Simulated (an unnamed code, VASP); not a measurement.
# ZrAsRu in two plane-wave programs, part 2 of 2

Aim: how closely do two programs agree when they are given the same cell, functional and k mesh? The structure shown comes from an earlier run, which isn't shown and may have moved the atoms alone.

VASP 6.6.1 and the unnamed code.

So far: The structure; the unnamed code: elastic constants, LDA.

**3. VASP: elastic constants, LDA**

Level of this step: LDA; plane waves and PAW (Zr_sv, As, Ru_pv) (VASP).

The same cell, functional (in two slightly different forms), mesh and smearing now go to VASP, with its own data sets.

Lines of VASP's logs that name or quote its potential files are left out.

INCAR reads:

```
SYSTEM = ZrAsRu
PREC = Accurate
ENCUT = 500
EDIFF = 1E-08
NELM = 120
ISMEAR = 1
SIGMA = 0.25
LREAL = .FALSE.
ALGO = Normal
GGA = CA
NBANDS = 57
LASPH = .TRUE.
LORBIT = 11
LWAVE = .FALSE.
LCHARG = .FALSE.
ISIF = 3
IBRION = 6
NFREE = 2
POTIM = 0.015
NSW = 1
GGA_COMPAT = .FALSE.
KPAR = 2
```

POSCAR reads:

```
ZrAsRu
1.0
    6.5207324367      0.0000000000      0.0000000000
   -3.2603662183      5.6471199415      0.0000000000
    0.0000000000      0.0000000000      3.8534627890
Zr As Ru
3 3 3
Direct
    0.4175197995      0.4175197995      0.5000000000
    0.5824802005      0.0000000000      0.5000000000
    0.0000000000      0.5824802005      0.5000000000
    0.0000000000      0.0000000000      0.5000000000
    0.6666666667      0.3333333333      0.0000000000
    0.3333333333      0.6666666667      0.0000000000
    0.0000000000      0.2432155552      0.0000000000
    0.2432155552      0.0000000000      0.0000000000
    0.7567844448      0.7567844448      0.0000000000
```

KPOINTS reads:

```
Automatic mesh
0
Gamma
4 4 4
0 0 0
```

PAW data sets: Zr_sv, As and Ru_pv (LDA family, release 64).

Launch:

```console
$ mpirun -np 2 vasp_std
```

Numbers of over 12 decimals in the logs are rounded to 6 here.

The log of the run:

```text
[banner, memory and clock lines left out]
running    2 mpi-ranks, on    1 nodes
 distrk:  each k-point on    1 cores,    2 groups
 distr:  one band on    1 cores,    1 groups

 POSCAR found type information on POSCAR ZrAsRu
 POSCAR found :  3 types and       9 ions
 LDA part: xc-table for (Slater(with rela. corr.)+CA(PZ))
 , standard interpolation
 POSCAR, INCAR and KPOINTS ok, starting setup
 FFT: planning ... GRIDC
 FFT: planning ... GRID_SOFT
 FFT: planning ... GRID
 WAVECAR not read
 entering main loop
       N       E                     dE             d eps       ncg     rms          rms(c)
DAV:   1     0.986276340705E+03    0.98628E+03   -0.49794E+04  1376   0.160E+03
DAV:   2    -0.209592127267E+02   -0.10072E+04   -0.97812E+03  1468   0.491E+02
DAV:   3    -0.841425962036E+02   -0.63183E+02   -0.61925E+02  2007   0.106E+02
DAV:   4    -0.880458696631E+02   -0.39033E+01   -0.38856E+01  2008   0.196E+01
DAV:   5    -0.881699149844E+02   -0.12405E+00   -0.12400E+00  1808   0.380E+00    0.345E+01
DAV:   6    -0.848014082915E+02    0.33685E+01   -0.90827E+00  1789   0.134E+01    0.133E+01
DAV:   7    -0.845072432407E+02    0.29417E+00   -0.21809E+00  1904   0.498E+00    0.338E+00
DAV:   8    -0.844722900436E+02    0.34953E-01   -0.38221E-01  1821   0.278E+00    0.193E+00
DAV:   9    -0.844462883092E+02    0.26002E-01   -0.13427E-01  1664   0.170E+00    0.540E-01
DAV:  10    -0.844448640347E+02    0.14243E-02   -0.15482E-02  1664   0.436E-01    0.242E-01
DAV:  11    -0.844448537682E+02    0.10266E-04   -0.23618E-03  1944   0.238E-01    0.515E-02
DAV:  12    -0.844448187916E+02    0.34977E-04   -0.26606E-04  1664   0.580E-02    0.285E-02
DAV:  13    -0.844448151336E+02    0.36580E-05   -0.13801E-05  1880   0.187E-02    0.409E-03
DAV:  14    -0.844448151613E+02   -0.27714E-07   -0.65815E-07  1912   0.298E-03    0.176E-03
DAV:  15    -0.844448151365E+02    0.24829E-07   -0.14749E-07  1456   0.147E-03    0.361E-04
DAV:  16    -0.844448151370E+02   -0.54388E-09   -0.75964E-09  1008   0.406E-04
   1 F= -.84444815E+02 E0= -.84427595E+02  d E =-.516618E-01
[... from here on, the cycles between the ionic steps are left out ...]
   2 F= -.84419826E+02 E0= -.84404568E+02  d E =-.457748E-01
   3 F= -.84394862E+02 E0= -.84376461E+02  d E =-.552041E-01
  23 F= -.84443209E+02 E0= -.84425996E+02  d E =-.516418E-01
  24 F= -.84443453E+02 E0= -.84426235E+02  d E =-.516549E-01
  25 F= -.84443453E+02 E0= -.84426235E+02  d E =-.516550E-01
  26 F= -.84443277E+02 E0= -.84426092E+02  d E =-.515539E-01
  27 F= -.84443379E+02 E0= -.84426150E+02  d E =-.516859E-01
  28 F= -.84444294E+02 E0= -.84427109E+02  d E =-.515567E-01
 Finite differences progress:
  Degree of freedom:  14/ 14
  Displacement:        1/  2
  Total:              27/ 28
 bond charge predicted
       N       E                     dE             d eps       ncg     rms          rms(c)
DAV:   1    -0.844192039542E+02    0.25090E-01   -0.49871E+00  3199   0.164E+01    0.275E-01
DAV:   2    -0.844443606115E+02   -0.25157E-01   -0.25997E-01  2792   0.216E+00    0.170E-01
DAV:   3    -0.844445673791E+02   -0.20677E-03   -0.55457E-03  3813   0.324E-01    0.136E-01
DAV:   4    -0.844443943422E+02    0.17304E-03   -0.12833E-03  3469   0.234E-01    0.859E-02
DAV:   5    -0.844443091611E+02    0.85181E-04   -0.45572E-04  3350   0.134E-01    0.324E-02
DAV:   6    -0.844442953084E+02    0.13853E-04   -0.85592E-05  3404   0.502E-02    0.123E-02
DAV:   7    -0.844442942357E+02    0.10727E-05   -0.56669E-06  3440   0.116E-02    0.655E-03
DAV:   8    -0.844442940963E+02    0.13936E-06   -0.10333E-06  3310   0.478E-03    0.160E-03
DAV:   9    -0.844442940933E+02    0.30122E-08   -0.12194E-07  3384   0.181E-03    0.542E-04
DAV:  10    -0.844442940932E+02    0.85493E-10   -0.69106E-09  1934   0.569E-04
  29 F= -.84444294E+02 E0= -.84427109E+02  d E =-.515567E-01
 Finite differences progress:
  Degree of freedom:  14/ 14
  Displacement:        2/  2
  Total:              28/ 28
```

Parts of OUTCAR (step 3):

```text
ion  position               nearest neighbor table
   1  0.418  0.418  0.500-   4 2.72   5 2.75   5 2.75   6 2.75   6 2.75   9 2.93   9 2.93   7 3.05
                             7 3.05   8 3.05   8 3.05   3 3.39   2 3.39   3 3.39   2 3.39
   2  0.582  0.000  0.500-   4 2.72   5 2.75   5 2.75   6 2.75   6 2.75   8 2.93   8 2.93   9 3.05
                             9 3.05   7 3.05   7 3.05   1 3.39   1 3.39   3 3.39   3 3.39
   3  0.000  0.582  0.500-   4 2.72   6 2.75   6 2.75   5 2.75   5 2.75   7 2.93   7 2.93   9 3.05
                             9 3.05   8 3.05   8 3.05   1 3.39   1 3.39   2 3.39   2 3.39
   4  0.000  0.000  0.500-   8 2.50   8 2.50   7 2.50   7 2.50   9 2.50   9 2.50   2 2.72   3 2.72
                             1 2.72
   5  0.667  0.333  0.000-   7 2.52   8 2.52   9 2.52   2 2.75   2 2.75   3 2.75   3 2.75   1 2.75
                             1 2.75
   6  0.333  0.667  0.000-   8 2.52   7 2.52   9 2.52   3 2.75   3 2.75   2 2.75   2 2.75   1 2.75
                             1 2.75
   7  0.000  0.243  0.000-   4 2.50   4 2.50   5 2.52   6 2.52   8 2.75   9 2.75   3 2.93   3 2.93
                             1 3.05   1 3.05   2 3.05   2 3.05
   8  0.243  0.000  0.000-   4 2.50   4 2.50   6 2.52   5 2.52   7 2.75   9 2.75   2 2.93   2 2.93
                             1 3.05   1 3.05   3 3.05   3 3.05
   9  0.757  0.757  0.000-   4 2.50   4 2.50   6 2.52   5 2.52   8 2.75   7 2.75   1 2.93   1 2.93
                             3 3.05   3 3.05   2 3.05   2 3.05

  LATTYP: Found a hexagonal cell.
 ALAT       =     6.5207324367
 C/A-ratio  =     0.5909555140

 Subroutine GETGRP returns: Found 12 space group operations
 (whereof 12 operations were pure point group operations)

The static configuration has the point symmetry D_3h.

 Found     12 irreducible k-points:

   k-points           NKPTS =     12   k-points in BZ     NKDIM =     12   number of bands    NBANDS=     57

   dimension x,y,z NGX =    48 NGY =   48 NGZ =   28
   dimension x,y,z NGXF=    96 NGYF=   96 NGZF=   56

   ENCUT  =  500.0 eV  36.75 Ry    6.06 a.u.  11.89 11.89  7.03*2*pi/ulx,y,z

   NELECT =      93.0000    total number of electrons

 k-points in reciprocal lattice and weights: Automatic mesh
   0.00000000  0.00000000  0.00000000       0.016
   0.25000000  0.00000000  0.00000000       0.094
   0.50000000  0.00000000  0.00000000       0.047
   0.25000000  0.25000000  0.00000000       0.094
   0.00000000  0.00000000  0.25000000       0.031
   0.25000000  0.00000000  0.25000000       0.188
   0.50000000  0.00000000  0.25000000       0.094
   0.25000000  0.25000000  0.25000000       0.188
   0.00000000  0.00000000  0.50000000       0.016
   0.25000000  0.00000000  0.50000000       0.094
   0.50000000  0.00000000  0.50000000       0.047
   0.25000000  0.25000000  0.50000000       0.094

 average (electrostatic) potential at core
       1 -72.2746       2 -72.2746       3 -72.2746       4 -47.2326       5 -47.0777
       6 -47.0777       7 -68.4064       8 -68.4064       9 -68.4064

 E-fermi :  11.3583

 k-point     1 :       0.0000    0.0000    0.0000
  band No.  band energies     occupation
    ...
     43       9.3894      2.00000
     44      10.7163      2.00170
     45      11.1749      1.94230
     46      11.1759      1.93971
     47      11.2960      1.40783
     48      11.7516     -0.04864
     49      12.1314     -0.00011
     50      12.1513     -0.00007
     51      12.1626     -0.00005
     52      12.6215     -0.00000
    ...

 k-point     2 :       0.2500    0.0000    0.0000
  band No.  band energies     occupation
    ...
     43       9.7907      2.00000
     44      10.2988      2.00000
     45      10.7984      2.00683
     46      11.0570      2.07080
     47      11.2371      1.72340
     48      11.7800     -0.03829
     49      11.8061     -0.02957
     50      12.1870     -0.00003
     51      12.6744     -0.00000
     52      12.8192     -0.00000
    ...

 k-point     3 :       0.5000    0.0000    0.0000
  band No.  band energies     occupation
    ...
     44      10.1489      2.00000
     45      10.8147      2.00874
     46      10.8216      2.00967
     47      11.1864      1.91102
     48      11.2816      1.49370
     49      12.1601     -0.00006
     50      12.3408     -0.00000
     51      12.7297     -0.00000
     52      12.9617     -0.00000
     53      13.1254     -0.00000
    ...

   2 f  =    7.974610 THz    50.105949 2PiTHz  266.004341 cm-1    32.980320 meV
             X         Y         Z           dx          dy          dz
      1.361267  2.357784  1.926731     0.078063    0.098869    0.000000
      3.798198  0.000000  1.926731     0.056480   -0.299628    0.000000
     -1.899099  3.289336  1.926731    -0.277837   -0.081689    0.000000
      0.000000  0.000000  1.926731     0.030903    0.060914    0.000000
      3.260366  1.882373  0.000000    -0.111311    0.548178   -0.000000
     -0.000000  3.764747  0.000000     0.508098    0.233935    0.000000
     -0.792972  1.373467  0.000000     0.094542   -0.161939    0.000000
      1.585944  0.000000  0.000000    -0.155351    0.000964   -0.000000
      2.467394  4.273653  0.000000    -0.171484   -0.296901   -0.000000

   3 f  =    7.974610 THz    50.105949 2PiTHz  266.004341 cm-1    32.980320 meV
             X         Y         Z           dx          dy          dz
      1.361267  2.357784  1.926731    -0.287167    0.173592   -0.000000
      3.798198  0.000000  1.926731     0.111329    0.152009    0.000000
     -1.899099  3.289336  1.926731    -0.106610   -0.182307   -0.000000
      0.000000  0.000000  1.926731     0.060914   -0.030903    0.000000
      3.260366  1.882373  0.000000     0.548178    0.111311   -0.000000
     -0.000000  3.764747  0.000000     0.233935   -0.508098    0.000000
     -0.792972  1.373467  0.000000    -0.143312    0.249404    0.000000
      1.585944  0.000000  0.000000    -0.306215   -0.000489   -0.000000
      2.467394  4.273653  0.000000    -0.008350   -0.016622   -0.000000

   4 f  =    7.753283 THz    48.715314 2PiTHz  258.621682 cm-1    32.064987 meV
             X         Y         Z           dx          dy          dz
      1.361267  2.357784  1.926731    -0.000000    0.000000   -0.310747
      3.798198  0.000000  1.926731     0.000000    0.000000   -0.310747
     -1.899099  3.289336  1.926731    -0.000000   -0.000000   -0.310747
      0.000000  0.000000  1.926731    -0.000000    0.000000    0.428182
      3.260366  1.882373  0.000000     0.000000   -0.000000    0.494753
     -0.000000  3.764747  0.000000     0.000000    0.000000    0.494753
     -0.792972  1.373467  0.000000    -0.000000   -0.000000   -0.111666
      1.585944  0.000000  0.000000     0.000000    0.000000   -0.111666
      2.467394  4.273653  0.000000    -0.000000    0.000000   -0.111666

   5 f  =    7.735456 THz    48.603300 2PiTHz  258.027022 cm-1    31.991259 meV
             X         Y         Z           dx          dy          dz
      1.361267  2.357784  1.926731     0.078372    0.120930    0.000000
      3.798198  0.000000  1.926731     0.065203   -0.122067    0.000000
     -1.899099  3.289336  1.926731    -0.138654    0.010836    0.000000
      0.000000  0.000000  1.926731    -0.157307   -0.310098   -0.000000
      3.260366  1.882373  0.000000     0.454294    0.141230   -0.000000
     -0.000000  3.764747  0.000000    -0.154376    0.449997   -0.000000
     -0.792972  1.373467  0.000000    -0.378997   -0.065518    0.000000
      1.585944  0.000000  0.000000     0.109973   -0.384300    0.000000
      2.467394  4.273653  0.000000     0.141561    0.198552    0.000000

   6 f  =    7.735456 THz    48.603300 2PiTHz  258.027022 cm-1    31.991259 meV
             X         Y         Z           dx          dy          dz
      1.361267  2.357784  1.926731     0.114464   -0.075092   -0.000000
      3.798198  0.000000  1.926731    -0.128533   -0.061922   -0.000000
     -1.899099  3.289336  1.926731     0.004370    0.141935   -0.000000
      0.000000  0.000000  1.926731     0.310098   -0.157307    0.000000
      3.260366  1.882373  0.000000    -0.141230    0.454294    0.000000
     -0.000000  3.764747  0.000000    -0.449997   -0.154376    0.000000
     -0.792972  1.373467  0.000000     0.101993    0.294022   -0.000000
      1.585944  0.000000  0.000000    -0.216789   -0.194948   -0.000000
      2.467394  4.273653  0.000000     0.366063   -0.226537   -0.000000

   7 f  =    7.428002 THz    46.671513 2PiTHz  247.771474 cm-1    30.719734 meV
             X         Y         Z           dx          dy          dz
      1.361267  2.357784  1.926731    -0.206624   -0.354768   -0.000000
      3.798198  0.000000  1.926731    -0.186024    0.025697    0.000000
     -1.899099  3.289336  1.926731     0.133169   -0.182376   -0.000000
      0.000000  0.000000  1.926731     0.282098    0.556030   -0.000000
      3.260366  1.882373  0.000000     0.385217    0.032360    0.000000
     -0.000000  3.764747  0.000000    -0.201390    0.329971   -0.000000
     -0.792972  1.373467  0.000000     0.027115   -0.105862    0.000000
      1.585944  0.000000  0.000000    -0.087190   -0.031349   -0.000000
      2.467394  4.273653  0.000000    -0.094568   -0.167597   -0.000000

   8 f  =    7.428002 THz    46.671513 2PiTHz  247.771474 cm-1    30.719734 meV
             X         Y         Z           dx          dy          dz
      1.361267  2.357784  1.926731     0.013803   -0.033638   -0.000000
      3.798198  0.000000  1.926731    -0.366662   -0.013037    0.000000
     -1.899099  3.289336  1.926731    -0.158588    0.306155   -0.000000
      0.000000  0.000000  1.926731     0.556030   -0.282098   -0.000000
      3.260366  1.882373  0.000000     0.032360   -0.385217   -0.000000
     -0.000000  3.764747  0.000000     0.329971    0.201390   -0.000000
     -0.792972  1.373467  0.000000    -0.097344    0.130210    0.000000
      1.585944  0.000000  0.000000    -0.171857    0.015905   -0.000000
      2.467394  4.273653  0.000000    -0.035609    0.008528    0.000000

   9 f  =    7.401489 THz    46.504929 2PiTHz  246.887109 cm-1    30.610087 meV
             X         Y         Z           dx          dy          dz
      1.361267  2.357784  1.926731    -0.036384   -0.063018   -0.000000
      3.798198  0.000000  1.926731     0.072767    0.000000   -0.000000
     -1.899099  3.289336  1.926731    -0.036384    0.063018   -0.000000
      0.000000  0.000000  1.926731     0.000000    0.000000   -0.000000
      3.260366  1.882373  0.000000     0.000000    0.000000    0.000000
     -0.000000  3.764747  0.000000     0.000000    0.000000   -0.000000
     -0.792972  1.373467  0.000000     0.286373   -0.496013    0.000000
      1.585944  0.000000  0.000000    -0.572746    0.000000   -0.000000
      2.467394  4.273653  0.000000     0.286373    0.496013    0.000000

  10 f  =    6.304597 THz    39.612949 2PiTHz  210.298705 cm-1    26.073705 meV
             X         Y         Z           dx          dy          dz
      1.361267  2.357784  1.926731     0.000000   -0.000000   -0.000000
      3.798198  0.000000  1.926731    -0.000000    0.000000   -0.000000
     -1.899099  3.289336  1.926731    -0.000000   -0.000000    0.000000
      0.000000  0.000000  1.926731     0.000000    0.000000    0.000000
      3.260366  1.882373  0.000000     0.000000    0.000000   -0.707107
     -0.000000  3.764747  0.000000    -0.000000   -0.000000    0.707107
    [... 205 further lines ...]
      1.585944  0.000000  0.000000     0.000000   -0.000000   -0.357031
      2.467394  4.273653  0.000000     0.000000   -0.000000   -0.357031

 ELASTIC MODULI CONTR FROM IONIC RELAXATION (kBar)
 Direction    XX          YY          ZZ          XY          YZ          ZX
 --------------------------------------------------------------------------------
 XX        -207.5599    120.6524     38.1963     -0.0000      0.0000     -0.0000
 YY         120.6524   -207.5599     38.1963     -0.0000     -0.0000      0.0000
 ZZ          38.1963     38.1963    -54.9733      0.0000     -0.0000      0.0000
 XY          -0.0000     -0.0000      0.0000   -164.1062     -0.0000      0.0000
 YZ           0.0000     -0.0000     -0.0000     -0.0000    -26.6382     -0.0000
 ZX          -0.0000      0.0000      0.0000      0.0000     -0.0000    -26.6383
 --------------------------------------------------------------------------------

 TOTAL ELASTIC MODULI (kBar)
 Direction    XX          YY          ZZ          XY          YZ          ZX
 --------------------------------------------------------------------------------
 XX        3545.3926   1493.6367   1615.4568      0.0000      0.0000     -0.0000
 YY        1493.6367   3545.3926   1615.4568      0.0000     -0.0000      0.0000
 ZZ        1615.4568   1615.4568   3252.4065      0.0000     -0.0000      0.0000
 XY           0.0000      0.0000      0.0000   1025.8779     -0.0000      0.0000
 YZ           0.0000     -0.0000     -0.0000     -0.0000   1062.7736      0.0000
 ZX          -0.0000      0.0000      0.0000      0.0000      0.0000   1062.7736
 --------------------------------------------------------------------------------

 total charge
# of ion       s       p       d       tot
------------------------------------------
    1        2.162   5.997   1.718   9.877
    2        2.162   5.997   1.718   9.877
    3        2.162   5.997   1.718   9.877
    4        1.178   1.619   0.150   2.948
    5        1.182   1.666   0.110   2.958
    6        1.182   1.666   0.110   2.958
    7        0.335   6.285   6.178  12.797
    8        0.335   6.285   6.178  12.797
    9        0.335   6.285   6.178  12.797
--------------------------------------------------
tot         11.029  41.798  24.058  76.885

[... 2 further parts left out ...]
```

CONTCAR:

```
ZrAsRu
   1.00000000000000
     6.5207324367000004    0.0000000000000000    0.0000000000000000
    -3.2603662183000002    5.6471199414999997    0.0000000000000000
     0.0000000000000000    0.0000000000000000    3.8534627889999999
  Zr              As              Ru
     3     3     3
Direct
     0.4175197994999991    0.4175197994999991    0.5000000000000000
     0.5824802005000009    0.0000000000000000    0.5000000000000000
     0.0000000000000000    0.5824802005000009    0.5000000000000000
     0.0000000000000000    0.0000000000000000    0.5000000000000000
     0.6666666667000030    0.3333333332999970    0.0000000000000000
     0.3333333332999970    0.6666666667000030    0.0000000000000000
    -0.0000000000000000    0.2432155552000026   -0.0038926027890599
     0.2432155552000026    0.0000000000000000    0.0000000000000000
     0.7567844447999974    0.7567844447999974    0.0000000000000000
```

The last energy, forces, stress and levels in OUTCAR belong to the last displaced cell, not to the cell of POSCAR.

Levels, forces or a CONTCAR printed for this step are those of its last displaced cell, not of the structure at rest.

**4. Comparison**

Known differences besides the potentials themselves: the two LDA forms differ slightly; the data sets hold 129 valence electrons in the unnamed code (on its default PAW (the set named soft_2) files) and 93 in VASP; the cutoff is 420 eV in the unnamed code and 500 eV in VASP; VASP's log shows a relativistic correction to its local exchange, the unnamed code's none; VASP takes each elastic constant from one size of strain, the unnamed code from those that its log lists. Total energies have different zeros and are not compared.

Compared:

```tsv
quantity	unnamed code	VASP	difference
C11 (GPa)	351.0	354.5	-1.01 %
C22 (GPa)	351.0	354.5	-1.01 %
C33 (GPa)	322.0	325.2	-1.01 %
C12 (GPa)	146.8	149.4	-1.75 %
C13 (GPa)	159.0	161.6	-1.58 %
C23 (GPa)	159.0	161.6	-1.58 %
C44 (GPa)	105.1	106.3	-1.06 %
C55 (GPa)	105.1	106.3	-1.06 %
C66 (GPa)	102.1	102.6	-0.47 %
```

**5. Outcome**

```yaml
difference_in_c12_elastic_constants_lda: -1.7 %
```

What this shows: The difference in C12 is -1.7 % (elastic constants, LDA), within the 5 % picked in this series as the mark of a large difference. The data sets hold unlike numbers of valence electrons (129 in the unnamed code and 93 in VASP), so part of the differences may come from the potentials. How closely two codes agree says nothing of how well the functional describes the real material.

[Lines on the potential files, build, host, timing and source positions are cut from VASP's logs without a mark.]

[Logs are printed without paths, hosts, clocks, repeated set-up lines and the standing remarks that a program may print on its own settings, such as how far it seeks lower states.]

[Hosts, paths, dates, database ids (printed as entryN), source tags and the programs' standing remarks are cut or masked in the printed files.]

[VASP runs that did not converge can be left out without a line of their own.]
